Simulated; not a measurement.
**MoS$_{2}$ as a host for Mg**

Computed with DFT PBE+D3(BJ), scalar-relativistic, plane waves, PAW.

Cutoff 420 eV; k points 12×12×2 on the computed 6-atom cell (Γ-centred); Gaussian smearing, width 0.02 eV; no spin polarisation for the host; each changed cell takes a mesh and smearing chosen by its own gap and starts from the host's moments or customary ones, or runs without spin. Cells and atoms are relaxed to the nearest stationary point that keeps the symmetry of their start (forces under 0.02 to 0.04 eV/Å, stress under 0.1 to 0.2 GPa); energies are at zero smearing, without zero-point or thermal terms.

Relaxed host (gap on the mesh 0.79 eV):

```
CELL_PARAMETERS angstrom
3.14851 0.00000 0.00000
-1.57426 2.72669 0.00000
0.00000 0.00000 12.09525
ATOMIC_POSITIONS crystal
Mo 0.66667 0.33333 0.25003
Mo 0.33333 0.66667 0.74997
S 0.33333 0.66667 0.37953
S 0.66667 0.33333 0.87947
S 0.33333 0.66667 0.12053
S 0.66667 0.33333 0.62047
```

Cases: (1) 2 Mg in a 1×1×1 repeat of the cell, at (0.000 0.000 0.000), (0.000 0.000 0.500) in fractions of that repeat, 2.33 Å from the nearest atom of the relaxed host.

The table gives the energy per Mg taken from Mg metal (negative: uptake is favourable), the mean voltage, the swelling and the final surroundings.

| case | formula | energy per Mg (eV) | mean voltage (V) | ΔV (%) | principal strains (%) | nearest host atoms of the first Mg | gap (eV) |
| --- | --- | --- | --- | --- | --- | --- | --- |
| 1 | MgMoS2 | 0.25 | -0.12 | +36.7 | +37.7 -0.4 -0.4 | 6 (S) from 3.14 Å | 0 |

Each ion keeps what symmetry its start has, so a lower place off a symmetric site can be missed, above all for H.

Voltages count 2 electrons per Mg and hold for the ions inside the host, not for its break-up into other phases.

Relaxed structure of case 1:

```yaml
crystal:
  lattice:
    - [3.13664, 0.00000, 0.00000]
    - [-1.56832, 2.71641, 0.00000]
    - [0.00000, 0.00000, 16.65582]
  atoms:
    - { symbol: Mo, position: [0.66667, 0.33333, 0.24128] }
    - { symbol: Mo, position: [0.33333, 0.66667, 0.74128] }
    - { symbol: S, position: [0.33333, 0.66667, 0.33732] }
    - { symbol: S, position: [0.66667, 0.33333, 0.83732] }
    - { symbol: S, position: [0.33333, 0.66667, 0.14524] }
    - { symbol: S, position: [0.66667, 0.33333, 0.64524] }
    - { symbol: Mg, position: [0.00000, 0.00000, 0.99128] }
    - { symbol: Mg, position: [0.00000, 0.00000, 0.49128] }
```

In MgMoS2 a bond of the host changes by more than 0.6 Å or the volume by a third: the framework has rearranged or swollen or shrunk strongly, and the figure may no longer describe a topotactic step.

Cost: 2 runs of about 1.2 core-minutes in all, on Arm Neoverse V1 (shared hosts).